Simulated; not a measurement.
Independent-particle absorption of KMgH₃ (Pm-3m, a = 4.025 Å, b = 4.025 Å, c = 4.025 Å, α = 90.00°, β = 90.00°, γ = 90.00°), no local fields or excitons, 0.1 eV broadening. Method: DFT PBE, scalar-relativistic, plane waves, PAW.

Cutoff 420 eV; k points 8×8×8 on the computed 5-atom cell (Γ-centred); Gaussian smearing, width 0.02 eV; no spin polarisation. The spectrum is summed on a 12×12×12 mesh.

```
CELL_PARAMETERS angstrom
4.02500 0.00000 0.00000
0.00000 4.02500 0.00000
0.00000 0.00000 4.02500
ATOMIC_POSITIONS crystal
K 0.00000 0.00000 0.00000
Mg 0.50000 0.50000 0.50000
H 0.00000 0.50000 0.50000
H 0.50000 0.00000 0.50000
H 0.50000 0.50000 0.00000
```

photon energy (eV), ε2,xx and a bar:
```
      0.0       0.00
      0.4       0.00
      0.8       0.00
      1.2       0.00
      1.6       0.00
      2.0       0.00
      2.4       0.00
      2.8       0.00
      3.2       0.00
      3.6       0.00
      4.0       0.00
      4.4       0.02
      4.8       0.78 ##
      5.2       6.74 ################
      5.6      12.32 ##############################
      6.0       6.74 ################
      6.4       6.96 #################
      6.8       4.70 ###########
      7.2       3.75 #########
      7.6       3.08 ########
      8.0       3.16 ########
      8.4       2.42 ######
      8.8       1.79 ####
      9.2       1.25 ###
      9.6       0.93 ##
     10.0       0.88 ##
     10.4       0.83 ##
     10.8       0.82 ##
     11.2       0.85 ##
     11.6       0.82 ##
     12.0       0.69 ##
     12.4       0.89 ##
     12.8       0.54 #
     13.2       0.30 #
     13.6       0.55 #
     14.0       0.23 #
```

The strongest peak lies near 5.6 eV. ε∞ (xx, yy, zz) = 3.6, 3.6, 3.6.

Run time: the run behind this (5 atoms in its input) took 57 s of wall time on one thread (processor not recorded). The command was `dft run input.yaml --threads 1 --pin off --max-ram 2560MiB --backend cpu --events-out ev --progress --plain --runs-dir out`. The program was a development build.
